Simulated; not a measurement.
## KAs4ClO6: a ladder of calculations

Cell of run 1: a structure deposited in the COD, taken as it stands.

Space group P6/mmm (No. 191); a = 5.2255, c = 8.8479 Å, γ = 120.00°.

| site | Wyckoff | site symmetry | x | y | z |
| --- | --- | --- | --- | --- | --- |
| K | 1a | 6/mmm | 0.0000 | 0.0000 | 0.0000 |
| As | 4h | 3m. | 0.3333 | 0.6667 | 0.2953 |
| Cl | 1b | 6/mmm | 0.0000 | 0.0000 | 0.5000 |
| O | 6i | 2mm | 0.5000 | 0.5000 | 0.1861 |

One atom of each set is listed.

Relaxed positions (PBE, cell held):

K (0.0000, 0.0000, 0.0000)
As (0.3333, 0.6667, 0.2975)
Cl (0.0000, 0.0000, 0.5000)
O (0.5000, 0.5000, 0.1838)

All runs are DFT with the program (plane waves and PAW, scalar-relativistic unless spin–orbit coupling is named, Γ-centred meshes, Fermi–Dirac smearing where given) in this cell.

Run 1: PBE, atoms as given; 420 eV, 5×5×3 k-points, smearing 0.02 eV.
Run 2: PBE, atoms relaxed; 420 eV, 5×5×3 k-points, smearing 0.02 eV.
Run 3: r2SCAN, at the relaxed atoms; 500 eV, 5×5×3 k-points, smearing 0.02 eV.
Run 4: PBE, at the relaxed atoms; 300 eV, 5×5×3 k-points, smearing 0.02 eV; this cutoff lies below the one recommended for these PAW files.

```csv
run,K V_zz (η),As V_zz (η),Cl V_zz (η),O V_zz (η)
1,1.10 (0.00),-24.3 (0.00),-0.081 (0.00),9.78 (0.81)
2,1.18 (0.00),-23.9 (0.00),-0.61 (0.00),-9.41 (0.97)
3,?,?,?,?
4,1.17 (0.00),-23.8 (0.00),-0.60 (0.00),-8.99 (0.96)
```

V_zz in 10²¹ V/m².

(1) Estimate the row of run 3.

Results:

(1) K: 1.29 (0.00); As: -25.6 (0.00); Cl: 0.075 (0.00); O: -9.78 (0.92). It lies nearest to run 1, from whose tensors on these sites it differs by 1.32 at most (largest principal value of the difference, on O). Taken one at a time, the functional (r2SCAN with its higher cutoff) moves the tensors on these sites by up to 1.68 (largest principal value of the change, on As), the positions of the atoms (as given or relaxed) by 1.10 (O), the cutoff by 0.44 (O). On some sites the largest principal value moves to another axis from run to run, and the sign of V_zz can flip with it. On O η is near 1, so the change of sign is little more than a relabelling of axes.

In runs 1, 3 the atoms aren't at the calculated equilibrium (largest force 1.3, 0.91 eV/Å). The cell isn't the equilibrium one in run 1 (calculated pressure 6 GPa), and the entry's cell may itself be off.

Run times: 4 timed runs behind this (inputs of 12 atoms) took 6.4 to 21 s of wall time each, on one thread of Intel Xeon 6975P-C (Granite Rapids). Launch command: `dft run input.yaml --threads 1 --pin off --max-ram 2560MiB --backend cpu --events-out ev --progress --plain --runs-dir out`. The hosts were shared with other jobs. The program was a development build.
